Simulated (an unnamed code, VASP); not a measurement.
# Two plane-wave programs on GeSe

```
Se Ge
1.0
     0.00000    2.82705    2.82705
     2.82705    0.00000    2.82705
     2.82705    2.82705    0.00000
Se Ge
1 1
Cartesian
  2.8271 2.8271 2.8271
  0.0000 0.0000 0.0000
```

Change from the starting cell: volume scaled by 1.02.

Alike in both runs: task single point; functional PBE; k mesh 8 × 8 × 8; occupations fermi-dirac, width 0.05 eV; no spin polarisation.

|  | VASP | unnamed code |
| --- | --- | --- |
| version | VASP 6.6.1 | unnamed code |
| potentials or method | VASP PAW PBE potentials, release 64 (Se, Ge_d) | unnamed-code PAW |
| plane-wave cutoff (eV) | 520 | 420 |
| valence electrons in the cell | 20 | 30 |

|  | VASP | unnamed code | unnamed code less VASP |
| --- | --- | --- | --- |
| gap on the k mesh at the Fermi level (eV) | 0.07 | 0.07 | -0.002 |
| least direct gap on the mesh (eV) | 0.07 | 0.07 | -0.002 |
| pressure (GPa) | 0.3 | 0.3 | -0.04 |

The two sets of potentials don't hold the same shells in valence.

A k mesh can miss the band edges.

How long it took:

|  | VASP | unnamed code |
| --- | --- | --- |
| wall time | not given | 1.4 s |
| run on | 1 core | 1 thread |
| processor | Intel Xeon Platinum 8488C (Sapphire Rapids) | Intel Xeon at 2.3 GHz |
| launch command | `mpirun -np 1 vasp_std > vasp.out` | `dft run input.yaml --threads 1 --pin off --max-ram 3584MiB --backend cpu --events-out ev --progress --plain --runs-dir out` |

Each run was timed once on a shared host, so it is rough. A run may also have computed things that aren't shown. The unnamed code was a development build. These times show the scale of the cost.
